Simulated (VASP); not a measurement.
Crystal: ScGa3.

```xyz
4
Lattice="4.0950 0.0000 0.0000 0.0000 4.0950 0.0000 0.0000 0.0000 4.0950" Properties=species:S:1:pos:R:3 pbc="T T T"
Ga    2.0475    2.0475    0.0000
Ga    2.0475    0.0000    2.0475
Ga    0.0000    2.0475    2.0475
Sc    0.0000    0.0000    0.0000
```

```yaml
Program: VASP 6.6.1
Task: relaxation of cell and atoms
Functional: PBE
Dispersion: TS
Potentials_or_basis: VASP PAW PBE potentials, release 64 (Ga_d, Sc_sv)
Cutoff: 600 eV
k_mesh: 7 × 7 × 7
Occupations: fermi-dirac, width 0.05 eV
Spin: no spin polarisation
```

At the start: pressure -7.1 GPa; volume 17.17 Å³/atom.

Problem. Where does the relaxation end?

Solution. Over 4 steps the energy falls by 36.2 meV/atom and the volume is 15.60 Å³/atom (-9.2 %); space group Pm-3m (No. 221, to 0.05 Å).

The path:
| step | energy change (eV) | largest force (eV/Å) | pressure (GPa) | volume (Å³) |
| --- | --- | --- | --- | --- |
| 1 | 0.0000 | 0.0000 | -7.09 | 68.67 |
| 2 | -0.1374 | 0.0000 | 1.69 | 61.39 |
| 3 | -0.1453 | 0.0000 | -0.26 | 62.54 |
| 4 | -0.1450 | 0.0000 | 0.11 | 62.38 |

Final structure:
```cif
data_structure
_symmetry_space_group_name_H-M 'P 1'
_symmetry_Int_Tables_number 1
_cell_length_a 3.9661
_cell_length_b 3.9661
_cell_length_c 3.9661
_cell_angle_alpha 90.000
_cell_angle_beta 90.000
_cell_angle_gamma 90.000
_cell_volume 62.38
loop_
_atom_site_label
_atom_site_type_symbol
_atom_site_fract_x
_atom_site_fract_y
_atom_site_fract_z
_atom_site_occupancy
Ga1 Ga 0.50000 0.50000 0.00000 1
Ga2 Ga 0.50000 0.00000 0.50000 1
Ga3 Ga 0.00000 0.50000 0.50000 1
Sc1 Sc 0.00000 0.00000 0.00000 1
```

Caveat: atom-pairwise D2, TS and ULG terms overbind metals; pairwise dispersion overbinds metals, which lowers pressure and volume.

Timing: the VASP run behind this (4 atoms in its input) took 2.1 min of wall time on one MPI rank of Intel Xeon Platinum 8488C (Sapphire Rapids). Command: `mpirun -np 1 vasp_std > vasp.out`. The host was shared with other jobs, which can slow a run.
